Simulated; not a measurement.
# AgI: changes ranked by their effect on the gap on the k mesh

```xyz
2
Lattice="0.0000 3.2365 3.2365 3.2365 0.0000 3.2365 3.2365 3.2365 0.0000" Properties=species:S:1:pos:R:3 pbc="T T T"
Ag    0.0000    0.0000    0.0000
I     4.8548    4.8548    4.8548
```

Atom numbers follow the list: Ag1, I2.

Conventional cell: a = 6.473 Å, b = 6.473 Å, c = 6.473 Å, α = 90.00°, β = 90.00°, γ = 90.00°. Ag (atom 1) is surrounded by 4 I at 2.80 Å. I (atom 2) is surrounded by 4 Ag at 2.80 Å.

The cell is COD entry 9008829, as deposited and not checked against the literature; nothing was relaxed. It differs from other determinations.

Theory: DFT, PBE, all-electron LAPW, scalar-relativistic.

Numerical set-up: a Γ-centred 7×7×7 k mesh, Fermi–Dirac smearing of 0.01 eV, basis error target 0.5 meV/atom, no spin polarisation.

Spin–orbit coupling is off unless a change turns it on.

Spin–orbit coupling changes the gaps of such heavy atoms strongly.

In this reference run the gap on the k mesh is 1.34 eV. Each change below is made alone, on the same k mesh, with fractional coordinates held unless an atom is moved; x, y and z are the Cartesian axes.

(1) Order the changes by the shift of the gap on the k mesh, most negative first.
A. functional lda
B. spin-orbit coupling on
C. no relativity
D. x and y strained by +4 %, z held
E. functional r2scan
F. volume scaled by 1.04

## Answers

(1) A (-0.29 eV), B (-0.23 eV), D (-0.03 eV), F (0.00 eV), E (+0.49 eV), C (+1.07 eV).

Run times: 7 timed runs behind this (inputs of 2 atoms) needed 8.5 s to 3.2 min of wall time each (median 27 s), on one thread of various AMD EPYC, Arm Neoverse and Intel Xeon processors. Launch command: `dft run input.yaml --threads 1 --pin off --max-ram 2048MiB --backend cpu --events-out ev --progress --plain --runs-dir out`. The hosts were shared, and the program was a development build.
